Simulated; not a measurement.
# CaSi₂

```yaml
crystal:
  lattice:
    - [1.91913, 1.10801, 5.27851]
    - [-1.91913, 1.10801, 5.27851]
    - [0.00000, -2.21602, 5.27851]
  atoms:
    - { symbol: Ca, position: [0.00000, 0.00000, 0.00000] }
    - { symbol: Si, position: [0.80316, 0.80316, 0.80316] }
    - { symbol: Si, position: [0.19684, 0.19684, 0.19684] }
```

Atom numbers follow the list: Ca1, Si2, Si3.

The cell is the one relaxed in the Materials Project (mp-2700), not relaxed further here; entries there can be hypothetical.

Levels of theory: DFT, PBEsol, all-electron LAPW, scalar-relativistic; DFT, PBEsol, PAW with the program's default frozen-core files, scalar-relativistic.

For LAPW: a Γ-centred 10×10×10 k mesh, Fermi–Dirac smearing of 0.08 eV, basis error target 1 meV/atom, no spin polarisation. PAW takes a cutoff of 420 eV at this cell (files made with PBE, cores remade for this functional). The runs share mesh, smearing and spin set-up. Values come from LAPW unless marked.

```json
{
 "Pressure at this cell": "-1.53 GPa",
 "Band gap": "none: bands cross the Fermi level, a metal",
 "Stress xx, yy, zz (compression positive)": "-1.47, -1.47, -1.67 GPa",
 "Largest force": "0.074 eV/Å on Si2",
 "Density of states at the Fermi level (0.2 eV bin)": "0.46 states/eV per cell",
 "Löwdin charges (with 0.37 e of the cell spilling out of the atomic basis, so their sizes and signs hang on that basis)": "Ca1 1.52, Si2 -0.57 e",
 "Bader charges (from the PAW run)": "Ca1 +1.27, Si2 -0.64 e",
 "Volume per atom": "22.45 Å³"
}
```

Timing: of two timed runs behind this (inputs of 3 atoms), the shorter needed 20 s of wall time and the longer 31 s, on one thread (processor not recorded). The program was a development build.
